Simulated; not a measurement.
# Piezoelectric tensor of ZnCdSe2

Method: DFT PBE, scalar-relativistic, plane waves, PAW. Plane waves to 420 eV; Γ-centred k mesh 8×8×6; fixed occupations. No spin polarisation.

Relaxed structure:
```xyz
4
Lattice="4.1967 0.0000 0.0000 0.0000 4.1967 0.0000 0.0000 0.0000 6.0184" Properties=species:S:1:pos:R:3 pbc="T T T"
Zn    2.0983    2.0983    3.0092
Cd    0.0000    0.0000    0.0000
Se    0.0000    2.0983    4.3754
Se    2.0983    0.0000    1.6429
```

It was relaxed at this level from a Materials Project cell.

Q: Give the relaxed-ion proper piezoelectric stress tensor e_iJ (C/m², Voigt columns xx yy zz yz xz xy).

A:
```
x    0.000  0.000  0.000  0.000 -0.005  0.000
y    0.000  0.000  0.000  0.005  0.000  0.000
z   -0.023  0.023  0.000  0.000  0.000  0.000
```
Signs follow the orientation of the cell as given.

Q: With the elastic constants (GPa, Voigt order)
C11 = 81.3, C12 = 25.6, C13 = 42.2, C22 = 81.3, C23 = 42.2, C33 = 68.7, C44 = 27.4, C55 = 27.4, C66 = 12.1 GPa; the others vanish.
find the strain coefficients d = e·C⁻¹ (pC/N).

A:
```
x    0.00  0.00  0.00  0.00 -0.19  0.00
y    0.00  0.00  0.00  0.19  0.00  0.00
z   -0.41  0.41  0.00  0.00  0.00  0.00
```

Cost: the PBE elastic-constant run behind this (4 atoms in its input) took 21 min on one thread of Intel Xeon at 2.7 GHz, with a peak memory of 0.95 GiB. Launch command: `dft run input.yaml --threads 1 --pin off --max-ram 2560MiB --backend cpu --events-out ev --progress --plain --runs-dir out`. The host was shared with other jobs. The program was a development build.
